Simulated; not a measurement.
Level of theory: DFT PBE, scalar-relativistic, plane waves, PAW. Cutoff 420 eV, Γ-centred meshes of about 0.25 Å⁻¹ or finer for metals and 0.3 Å⁻¹ for insulators (2π included), Gaussian smearing. No spin polarisation. Cell and atoms relax within the symmetry of the start, first on a coarse mesh.

One candidate of a structure search for SiMo₃ was a cell proposed by chemical analogy (P6_3/mmc), with a guessed size:

```yaml
crystal:
  lattice:
    - [5.55000, 0.00000, 0.00000]
    - [-2.77500, 4.80644, 0.00000]
    - [0.00000, 0.00000, 4.50000]
  atoms:
    - { symbol: Si, position: [0.33333, 0.66667, 0.25000] }
    - { symbol: Si, position: [0.66667, 0.33333, 0.75000] }
    - { symbol: Mo, position: [0.66660, 0.83330, 0.75000] }
    - { symbol: Mo, position: [0.16670, 0.33340, 0.75000] }
    - { symbol: Mo, position: [0.16670, 0.83330, 0.75000] }
    - { symbol: Mo, position: [0.83330, 0.66660, 0.25000] }
    - { symbol: Mo, position: [0.33340, 0.16670, 0.25000] }
    - { symbol: Mo, position: [0.83330, 0.16670, 0.25000] }
```

Question: What does it relax into?

Answer: It goes from P6_3/mmc at 15.0 Å³/atom to P6_3/mmc at 15.0 Å³/atom, and is of the Ni3Sn (D0_19) type. Conventional cell: a = 5.422 Å, c = 4.707 Å. Around Si lie 12 Mo at 2.71–2.82 Å; Mo has 8 Mo at 2.70–2.83 Å and 4 Si at 2.71–2.82 Å.

Space group P6_3/mmc (No. 194). a = 5.422 Å, b = 5.422 Å, c = 4.707 Å, α = 90.00°, β = 90.00°, γ = 120.00°
```
atom  site  symmetry       x       y       z
  Si    2c      -6m2  0.3333  0.6667  0.2500
  Mo    6h       mm2  0.6657  0.8329  0.7500
```

Question: How far does this end lie above the lowest SiMo₃ cell of the search, and what is that cell?

Answer: It lies 231 meV/atom above the lowest cell, into which a cell as deposited in COD also relaxes. That cell is of the A15 type. Space group Pm-3n (No. 223), cubic, a = 4.906 Å. Around Si lie 12 Mo at 2.74 Å; around Mo lie 2 Mo at 2.45 Å, 4 Si at 2.74 Å and 8 Mo at 3.00 Å. Counting Mo atoms around Si (those within 1.25 times the shortest such distance or 1.15 times the sum of covalent radii), the guess's end and the lowest cell both have Si 12. The lowest cell has 14.8 Å³/atom and no gap on its mesh; the guess's end has none either.

Trial moments fell under 0.15 μB along the way in P6_3/mmc; another start might hold them. The guess's end is held by its symmetry and can be a saddle point. Forms with larger cells weren't tried and may lie lower. Some candidate types were left out of the draw beforehand, so a known form may be missing.

Wall time of the runs with 8 atoms in the input, where recorded: PBE single point, 46 s; PBE cell relaxation (4 runs), 36 to 86 s each. They ran on one thread of Intel Xeon at 2.7 GHz. Launch command: `dft run input.yaml --threads 1 --pin off --max-ram 2560MiB --backend cpu --events-out ev --progress --plain --runs-dir out`. Each time covers all that its run computed. The hosts were shared, so the times are rough. The program was a development build.
